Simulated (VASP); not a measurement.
Write the native input for VASP 6.6.1 that does the following.

```yaml
Task: relaxation of cell and atoms
Functional: PBE
Potentials_or_basis: VASP PAW PBE potentials, release 64 (P, Ru_pv)
Cutoff: 600 eV
k_mesh: 6 × 6 × 10
Occupations: gaussian, width 0.03 eV
Spin: no spin polarisation
Further_INCAR_settings: ALGO = Normal; EDIFF = 1e-07; IBRION = 2; EDIFFG = -0.005; NSW = 90; ISIF = 3
```

The structure of P2Ru lies in POSCAR:

```
P2Ru                                    
1.0
    5.1369206902      0.0000000000      0.0000000000
   -0.0000000000      5.9198949840      0.0000000000
    0.0000000000      0.0000000000      2.8989504339
  P               Ru            
     4     2
Direct
     0.1621244569647354    0.3726388826789863    0.0000000000000000
     0.8378755430352646    0.6273611173210137    0.0000000000000000
     0.6621244569647354    0.1273611173210137    0.5000000000000000
     0.3378755430352646    0.8726388826789863    0.5000000000000000
     0.0000000000000000    0.0000000000000000    0.0000000000000000
     0.5000000000000000    0.5000000000000000    0.5000000000000000
```

These files were run (other wordings do the same):

INCAR

```
SYSTEM = P2Ru
PREC = Accurate ; ENCUT = 600
EDIFF = 1E-7 ; ISMEAR = 0
SIGMA = 0.03 ; LREAL = .False.
LASPH = .True. ; NELM = 80
ALGO = Normal ; ISIF = 3
LWAVE = .False. ; LCHARG = .False.
GGA = PE ; IBRION = 2
NSW = 90 ; EDIFFG = -0.005
KPAR = 2
```

KPOINTS

```
regular mesh
0
Gamma
  6 6 10
  0 0 0
```

Potentials or basis: VASP PAW PBE potentials, release 64 (P, Ru_pv).

Launch:

```console
$ cat potpaw_PBE.64/P/POTCAR potpaw_PBE.64/Ru_pv/POTCAR > POTCAR
$ mpirun -np 2 vasp_std > vasp.out
```

Results of the run:

The relaxed volume is 14.69 Å³/atom and the relaxed cell is a = 5.136 Å, b = 5.920 Å, c = 2.899 Å, α = 90.00°, β = 90.00°, γ = 90.00°. The space group after relaxing (to 0.05 Å) is Pnnm (No. 58), the energy gained by relaxing is 0.0 meV/atom and the ionic steps are 2. The pressure after relaxing is 0.0 GPa. The band gap on the k mesh is 0.51 eV, indirect (least direct gap 1.04 eV).

Wall time 2.2 min on 2 MPI ranks on Intel(R) Xeon(R) 6975P-C (Granite Rapids) (shared host), peak memory 0.37 GiB a rank.
